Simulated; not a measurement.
Independent-particle absorption of SrSnO$_{3}$ (Pm-3m, a = 4.107 Å, b = 4.107 Å, c = 4.107 Å, α = 90.00°, β = 90.00°, γ = 90.00°), no local fields or excitons, 0.1 eV broadening. Computed with DFT PBE, scalar-relativistic, plane waves, PAW.

Plane waves to 420 eV, a k mesh through Γ of 8×8×8 on the computed 5-atom cell and Gaussian smearing (0.02 eV); no spin polarisation. The spectrum is summed on a 12×12×12 mesh.

```yaml
crystal:
  lattice:
    - [4.10669, 0.00000, 0.00000]
    - [0.00000, 4.10669, 0.00000]
    - [0.00000, 0.00000, 4.10669]
  atoms:
    - { symbol: Sr, position: [0.50000, 0.50000, 0.50000] }
    - { symbol: Sn, position: [0.00000, 0.00000, 0.00000] }
    - { symbol: O, position: [0.50000, 0.00000, 0.00000] }
    - { symbol: O, position: [0.00000, 0.50000, 0.00000] }
    - { symbol: O, position: [0.00000, 0.00000, 0.50000] }
```

```tsv
photon energy (eV)	ε2,zz
0.0	0.00
0.4	0.00
0.8	0.00
1.2	0.00
1.6	0.00
2.0	0.58
2.4	0.87
2.8	0.95
3.2	0.98
3.6	1.00
4.0	1.03
4.4	1.08
4.8	1.14
5.2	1.26
5.6	2.11
6.0	3.78
6.4	4.43
6.8	4.42
7.2	6.32
7.6	5.69
8.0	3.62
8.4	4.39
8.8	3.92
9.2	3.46
9.6	2.46
10.0	2.92
10.4	2.31
10.8	2.83
11.2	2.82
11.6	2.27
12.0	2.46
12.4	2.39
12.8	2.62
13.2	2.35
13.6	1.71
14.0	1.29
```

The strongest peak lies near 7.4 eV. ε∞ (xx, yy, zz) = 4.5, 4.5, 4.5.

Symmetry holds off the tilts and polar distortions that many cubic perovskites undergo.

Cost: 1 run of about 1.3 core-minutes, on Intel Xeon Platinum 8259CL (Skylake/Cascade Lake) (shared hosts).